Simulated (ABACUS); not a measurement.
# SiO2 (R32) in ABACUS: notebook, part 2 of 2

ABACUS 3.10.1. Earlier steps stand in the parts before.

### 3 Relaxation of cell and atoms, PBE

Input file INPUT:

```
INPUT_PARAMETERS
suffix              SiO2
calculation         cell-relax
basis_type          lcao
pseudo_dir          ./
orbital_dir         ./
symmetry            1
dft_functional      pbe
ecutwfc             100
pseudo_rcut         7
nspin               1
nbands              29
ks_solver           genelpa
smearing_method     fd
smearing_sigma      0.00367493
scf_thr             1e-07
scf_nmax            100
mixing_type         broyden
mixing_beta         0.7
cal_force           1
cal_stress          1
out_mul             1
relax_nmax          60
force_thr_ev        0.02
relax_method        cg
out_stru            1
stress_thr          0.5
```

Input file STRU:

```
ATOMIC_SPECIES
Si 28.0850 Si_ONCV_PBE-1.2.upf
O 15.9990 O_ONCV_PBE-1.2.upf

NUMERICAL_ORBITAL
Si_confined-atom_7au_2s2p1d.orb
O_confined-atom_6au_2s2p1d.orb

LATTICE_CONSTANT
1.8897261246

LATTICE_VECTORS
3.9755720963 2.2952976200 2.6165425814
-3.9755720963 2.2952976200 2.6165425814
0.0000000000 -4.5905952400 2.6165425814

ATOMIC_POSITIONS
Direct

Si
0.0
3
0.2843290800 0.5000000000 0.7156709200 1 1 1
0.5000000000 0.7156709200 0.2843290800 1 1 1
0.7156709200 0.2843290800 0.5000000000 1 1 1

O
0.0
6
0.3335183350 0.6664816650 0.0000000000 1 1 1
0.6664816650 0.0000000000 0.3335183350 1 1 1
0.0000000000 0.3335183350 0.6664816650 1 1 1
0.6905117700 0.5000000000 0.3094882300 1 1 1
0.5000000000 0.3094882300 0.6905117700 1 1 1
0.3094882300 0.6905117700 0.5000000000 1 1 1
```

Input file KPT:

```
K_POINTS
0
Gamma
4 4 4 0 0 0
```

Potentials or basis: SG15 ONCV 1.2 PBE, DZP LCAO (the cutoffs set its grid).

Started as:

```sh
$ OMP_NUM_THREADS=1 mpirun -np 4 abacus > log
```

Results (log left out):

- Free energy: -2938.6332 eV
- Relaxed volume: 16.57 Å³/atom
- Relaxed cell: a = 5.353 Å, b = 5.353 Å, c = 5.353 Å, α = 97.42°, β = 97.42°, γ = 97.42°
- Space group after relaxing (to 0.05 Å): R32 (No. 155)
- Energy gained by relaxing: 38.7 meV/atom
- Ionic steps: 45
- Pressure after relaxing: 0.0 GPa
- Largest force after relaxing: 0.020 eV/Å
- Mulliken charges: Si +0.43, +0.42; O -0.21, -0.18, -0.16, -0.24, -0.27 e

Forces in eV/Å, atoms in the order of the input:
```
Si  -0.004 -0.006  0.000
Si  -0.004  0.006  0.000
Si   0.007  0.000  0.000
O   -0.020  0.000  0.000
O    0.010  0.017  0.000
O    0.010 -0.017  0.000
O    0.003  0.006  0.000
O    0.003 -0.006  0.000
O   -0.007  0.000  0.000
```

The path:
| step | energy change (eV) | largest force (eV/Å) | pressure (GPa) | volume (Å³) |
| --- | --- | --- | --- | --- |
| 1 | 0.0000 | 1.3267 | 10.09 | 143.26 |
| 3 | -0.3381 | 0.0590 | -0.49 | 151.96 |
| 5 | -0.3400 | 0.1318 | 0.24 | 150.92 |
| 7 | -0.3417 | 0.1085 | 0.16 | 150.73 |
| 9 | -0.3430 | 0.0634 | -0.20 | 150.72 |
| 11 | -0.3435 | 0.0657 | -0.22 | 150.62 |
| 13 | -0.3453 | 0.0350 | -0.13 | 150.22 |
| 15 | -0.3459 | 0.0359 | 0.08 | 150.00 |
| 17 | -0.3463 | 0.0371 | 0.00 | 150.01 |
| 19 | -0.3466 | 0.0311 | -0.13 | 149.97 |
| 21 | -0.3471 | 0.0287 | -0.04 | 149.67 |
| 23 | -0.3473 | 0.0258 | -0.03 | 149.59 |
| 25 | -0.3474 | 0.0253 | -0.04 | 149.55 |
| 27 | -0.3474 | 0.0341 | -0.02 | 149.49 |
| 29 | -0.3475 | 0.0318 | -0.02 | 149.45 |
| 31 | -0.3476 | 0.0245 | -0.03 | 149.43 |
| 33 | -0.3477 | 0.0256 | -0.03 | 149.36 |
| 35 | -0.3478 | 0.0337 | -0.01 | 149.27 |
| 37 | -0.3479 | 0.0297 | -0.01 | 149.25 |
| 39 | -0.3479 | 0.0236 | -0.02 | 149.24 |
| 41 | -0.3480 | 0.0225 | -0.03 | 149.22 |
| 43 | -0.3481 | 0.0215 | -0.03 | 149.18 |
| 45 | -0.3482 | 0.0196 | -0.02 | 149.13 |

Final structure:
```yaml
crystal:
  lattice:
    - [4.02195, 2.32207, 2.66137]
    - [-4.02195, 2.32207, 2.66137]
    - [0.00000, -4.64414, 2.66137]
  atoms:
    - { symbol: Si, position: [0.28387, 0.50000, 0.71613] }
    - { symbol: Si, position: [0.50000, 0.71613, 0.28387] }
    - { symbol: Si, position: [0.71613, 0.28387, 0.50000] }
    - { symbol: O, position: [0.32561, 0.67439, 0.00000] }
    - { symbol: O, position: [0.67439, 0.00000, 0.32561] }
    - { symbol: O, position: [0.00000, 0.32561, 0.67439] }
    - { symbol: O, position: [0.69596, 0.50000, 0.30404] }
    - { symbol: O, position: [0.50000, 0.30404, 0.69596] }
    - { symbol: O, position: [0.30404, 0.69596, 0.50000] }
```

Caveat: the atomic orbitals were generated for these runs and aren't a published set; Mulliken charges move with the basis; the basis of atomic orbitals isn't converged, which shifts pressures, moduli and gaps.

### 4 Relaxation of cell and atoms, PBEsol

INPUT: that of step 3 with these lines changed.

```diff
@@ -7,3 +7,3 @@
 symmetry            1
-dft_functional      pbe
+dft_functional      pbesol
 ecutwfc             100
```

STRU is that of step 3.

KPT is that of step 3.

Started as:

```sh
$ OMP_NUM_THREADS=1 mpirun -np 4 abacus > log
```

The run converged. Its results:

| Property | Result |
| --- | --- |
| Free energy | -2929.4437 eV |
| Relaxed volume | 16.45 Å³/atom |
| Relaxed cell | a = 5.339 Å, b = 5.339 Å, c = 5.339 Å, α = 97.36°, β = 97.36°, γ = 97.36° |
| Space group after relaxing (to 0.05 Å) | R32 (No. 155) |
| Energy gained by relaxing | 37.9 meV/atom |
| Ionic steps | 28 |
| Pressure after relaxing | 0.0 GPa |
| Largest force after relaxing | 0.019 eV/Å |
| Mulliken charges | Si +0.39, +0.40; O -0.19, -0.17, -0.15, -0.22, -0.20, -0.25 e |

Forces in eV/Å, atoms in the order of the input:
```
Si  -0.003 -0.005  0.000
Si  -0.003  0.005  0.000
Si   0.006  0.000  0.000
O   -0.019  0.000  0.000
O    0.010  0.017  0.000
O    0.010 -0.017  0.000
O    0.001  0.002  0.000
O    0.001 -0.002  0.000
O   -0.002  0.000  0.000
```

Step by step:
| step | energy change (eV) | largest force (eV/Å) | pressure (GPa) | volume (Å³) |
| --- | --- | --- | --- | --- |
| 1 | 0.0000 | 1.3329 | 9.75 | 143.26 |
| 2 | 0.3545 | 1.3803 | -11.49 | 165.09 |
| 3 | -0.3237 | 0.1042 | -0.60 | 151.64 |
| 4 | -0.3237 | 0.1042 | -0.60 | 151.64 |
| 5 | -0.3285 | 0.1371 | -0.52 | 151.07 |
| 6 | -0.3286 | 0.1719 | -0.51 | 150.96 |
| 7 | -0.3318 | 0.0997 | -0.08 | 150.24 |
| 8 | -0.3320 | 0.1176 | 0.06 | 150.01 |
| 9 | -0.3335 | 0.1004 | 0.10 | 149.80 |
| 10 | -0.3367 | 0.0552 | 0.22 | 149.16 |
| 11 | -0.3374 | 0.0388 | -0.01 | 149.35 |
| 12 | -0.3377 | 0.0257 | -0.29 | 149.57 |
| 13 | -0.3383 | 0.0203 | -0.23 | 149.44 |
| 14 | -0.3389 | 0.0692 | -0.07 | 149.11 |
| 15 | -0.3395 | 0.0514 | -0.04 | 148.89 |
| 16 | -0.3402 | 0.1492 | 0.05 | 148.27 |
| 17 | -0.3404 | 0.1384 | 0.05 | 148.21 |
| 18 | -0.3409 | 0.1058 | 0.05 | 148.03 |
| 19 | -0.3410 | 0.0827 | 0.04 | 148.05 |
| 20 | -0.3411 | 0.0365 | 0.01 | 148.13 |
| 21 | -0.3412 | 0.0349 | 0.00 | 148.13 |
| 22 | -0.3412 | 0.0300 | -0.02 | 148.13 |
| 23 | -0.3413 | 0.0280 | -0.02 | 148.12 |
| 24 | -0.3413 | 0.0219 | -0.02 | 148.09 |
| 25 | -0.3413 | 0.0221 | -0.02 | 148.09 |
| 26 | -0.3413 | 0.0225 | -0.02 | 148.08 |
| 27 | -0.3413 | 0.0217 | -0.02 | 148.07 |
| 28 | -0.3414 | 0.0194 | -0.02 | 148.05 |

Final structure:
```
Si O
1.0
     4.00942    2.31484    2.65860
    -4.00942    2.31484    2.65860
     0.00000   -4.62968    2.65860
Si O
3 6
Cartesian
  -0.8672 -1.5020 3.9879
  -0.8672 1.5020 3.9879
  1.7343 0.0000 3.9879
  -1.4056 2.3148 2.6586
  2.7075 0.0598 2.6586
  -1.3019 -2.3747 2.6586
  0.7896 1.3677 3.9879
  0.7896 -1.3677 3.9879
  -1.5792 0.0000 3.9879
```

Caveat: the atomic orbitals were generated for these runs and aren't a published set; Mulliken charges move with the basis; the potentials were made for another functional, which shifts forces and pressure; the basis of atomic orbitals isn't converged, which shifts pressures, moduli and gaps.

### 5 Relaxation of cell and atoms, WC

INPUT: that of step 4 with these lines changed.

```diff
@@ -7,3 +7,3 @@
 symmetry            1
-dft_functional      pbesol
+dft_functional      wc
 ecutwfc             100
```

STRU is that of step 4.

KPT is that of step 4.

Started as:

```sh
$ OMP_NUM_THREADS=1 mpirun -np 4 abacus > log
```

Hardware: 4 MPI ranks of Intel Xeon Platinum 8488C (Sapphire Rapids), shared host.

The run converged. Its results:

- Free energy: -2933.7107 eV
- Relaxed volume: 16.49 Å³/atom
- Relaxed cell: a = 5.345 Å, b = 5.345 Å, c = 5.345 Å, α = 97.46°, β = 97.46°, γ = 97.46°
- Space group after relaxing (to 0.05 Å): R32 (No. 155)
- Energy gained by relaxing: 35.0 meV/atom
- Ionic steps: 37
- Pressure after relaxing: 0.0 GPa
- Largest force after relaxing: 0.019 eV/Å
- Mulliken charges: Si +0.41, +0.40; O -0.20, -0.18, -0.15, -0.23, -0.26 e

Forces in eV/Å, atoms in the order of the input:
```
Si  -0.004 -0.006  0.000
Si  -0.004  0.006  0.000
Si   0.007  0.000  0.000
O   -0.019  0.000  0.000
O    0.010  0.017  0.000
O    0.010 -0.017  0.000
O    0.004  0.006  0.000
O    0.004 -0.006  0.000
O   -0.007  0.000  0.000
```

The path:
```tsv
step	energy change (eV)	largest force (eV/Å)	pressure (GPa)	volume (Å³)
1	0.0000	1.2776	9.45	143.26
2	0.3383	1.3695	-11.22	164.41
3	-0.3023	0.0924	-0.53	151.36
4	-0.3023	0.0924	-0.53	151.36
5	-0.3058	0.1395	-0.47	150.88
6	-0.3058	0.1533	-0.46	150.84
7	-0.3083	0.0793	-0.03	150.15
8	-0.3083	0.0814	0.03	150.04
9	-0.3092	0.0748	0.06	149.90
10	-0.3114	0.0722	0.12	149.46
11	-0.3120	0.0530	-0.02	149.54
12	-0.3122	0.0502	-0.10	149.59
13	-0.3125	0.0450	-0.08	149.52
14	-0.3131	0.0720	-0.02	149.29
15	-0.3134	0.0499	-0.05	149.27
16	-0.3134	0.0371	-0.05	149.27
17	-0.3136	0.0356	-0.07	149.23
18	-0.3141	0.0315	-0.13	149.10
19	-0.3142	0.0243	-0.10	149.04
20	-0.3143	0.0370	0.00	148.89
21	-0.3144	0.0315	-0.02	148.89
22	-0.3145	0.0609	-0.07	148.89
23	-0.3146	0.0572	-0.08	148.88
24	-0.3148	0.0460	-0.11	148.82
25	-0.3148	0.0236	-0.08	148.78
26	-0.3149	0.0302	-0.04	148.73
27	-0.3149	0.0301	-0.02	148.69
28	-0.3150	0.0294	0.03	148.59
29	-0.3151	0.0251	-0.01	148.59
30	-0.3152	0.0152	-0.13	148.62
31	-0.3152	0.0138	-0.12	148.60
32	-0.3152	0.0175	-0.07	148.54
33	-0.3152	0.0178	-0.06	148.53
34	-0.3153	0.0188	-0.04	148.50
35	-0.3153	0.0192	-0.04	148.49
36	-0.3153	0.0204	-0.02	148.44
37	-0.3154	0.0193	-0.02	148.43
```

Final structure:
```xyz
9
Lattice="4.0173 2.3194 2.6550 -4.0173 2.3194 2.6550 0.0000 -4.6388 2.6550" Properties=species:S:1:pos:R:3 pbc="T T T"
Si   -0.8674   -1.5025    3.9825
Si   -0.8674    1.5025    3.9825
Si    1.7349    0.0000    3.9825
O    -1.3999    2.3194    2.6550
O     2.7086    0.0526    2.6550
O    -1.3087   -2.3720    2.6550
O     0.7875    1.3640    3.9825
O     0.7875   -1.3640    3.9825
O    -1.5750    0.0000    3.9825
```

Caveat: the atomic orbitals were generated for these runs and aren't a published set; Mulliken charges move with the basis; the potentials were made for another functional, which shifts forces and pressure; the basis of atomic orbitals isn't converged, which shifts pressures, moduli and gaps.

### 6 Summary

```csv
level,pressure (GPa),relaxed volume (Å³/atom),largest force (eV/Å)
LDA,0.0,16.29,0.01
PBE,0.0,16.57,0.02
PBEsol,0.0,16.45,0.02
WC,0.0,16.49,0.02
```

Alike in all rows: task relaxation of cell and atoms; potentials or basis SG15 ONCV 1.2 PBE, DZP LCAO (the cutoffs set its grid); no spin polarisation; cell relaxed; k mesh 4 × 4 × 4; cutoff (eV) 1361; smearing fermi-dirac 0.05 eV.

Caveats: the atomic orbitals were generated for these runs and aren't a published set; the basis of atomic orbitals isn't converged, which shifts pressures, moduli and gaps; the potentials were made for another functional, which shifts forces and pressure (some runs).

Absolute energies hang on the potentials; compare differences alone.
